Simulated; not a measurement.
Density of states of TiSeS (P3m1, a = 3.417 Å, b = 3.417 Å, c = 5.748 Å, α = 90.00°, β = 90.00°, γ = 120.00°), in states per eV and primitive cell, averaged over bins of 0.4 eV. Level of theory: DFT PBE+D3(BJ), scalar-relativistic, plane waves, PAW.

Cutoff 420 eV; k points 15×15×8 on the computed 3-atom cell (Γ-centred); Gaussian smearing, width 0.10 eV; no spin polarisation.

The cell is relaxed at this level. The states (both spins) are summed by tetrahedra on a 23×23×12 mesh at the self-consistent density. Energies are bin centres; the table starts no lower than −8 eV and ends at 6 eV, or lower where the solved bands end.

It is a metal at this level.

```tsv
E − E_F (eV)	total	Ti 3d	Se 4p	S 3p	Ti 4s
-5.55	0.44	0.07	0.14	0.17	0.04
-5.15	1.39	0.22	0.41	0.60	0.11
-4.75	3.10	0.45	0.97	1.44	0.12
-4.35	2.31	0.34	0.91	0.90	0.06
-3.95	1.63	0.23	0.53	0.68	0.07
-3.55	1.91	0.36	0.48	0.89	0.07
-3.15	2.84	0.64	0.73	1.33	0.04
-2.75	5.63	1.80	1.30	2.35	0.02
-2.35	2.13	0.47	0.93	0.61	0.01
-1.95	2.34	0.46	1.19	0.57	0.02
-1.55	2.47	0.44	1.30	0.62	0.01
-1.15	2.07	0.42	1.08	0.50	0.01
-0.75	0.99	0.27	0.46	0.23	0.00
-0.35	0.55	0.16	0.24	0.12	0.00
0.05	0.87	0.58	0.12	0.13	0.01
0.45	2.09	1.62	0.17	0.21	0.02
0.85	2.15	1.70	0.20	0.18	0.01
1.25	2.38	1.70	0.39	0.23	0.01
1.65	5.80	4.81	0.53	0.34	0.05
2.05	1.91	1.50	0.22	0.14	0.03
```

The columns after the total are the main Löwdin projections on the occupied valence shells of the potentials; 4 others are left out. The rest of the total lies in those, in shells that are empty in the free atom, which aren't projected, and between the atoms.

A ferromagnetic start lost its moments in a first run, so spin was left out; other magnetic orders weren't tried.

Whether TiSeS exists in this form wasn't checked. Closed-shell ions balance this formula, so the missing gap can be the error of a semilocal functional.

A run of the PBE+D3(BJ) single point behind this (3 atoms in its input) took 82 s of wall time on one thread of Arm Neoverse V1, with a peak memory of 0.57 GiB. Command: `dft run input.yaml --threads 1 --pin off --max-ram 2560MiB --backend cpu --events-out ev --progress --plain --runs-dir out`. The host was shared, and the program was a development build.
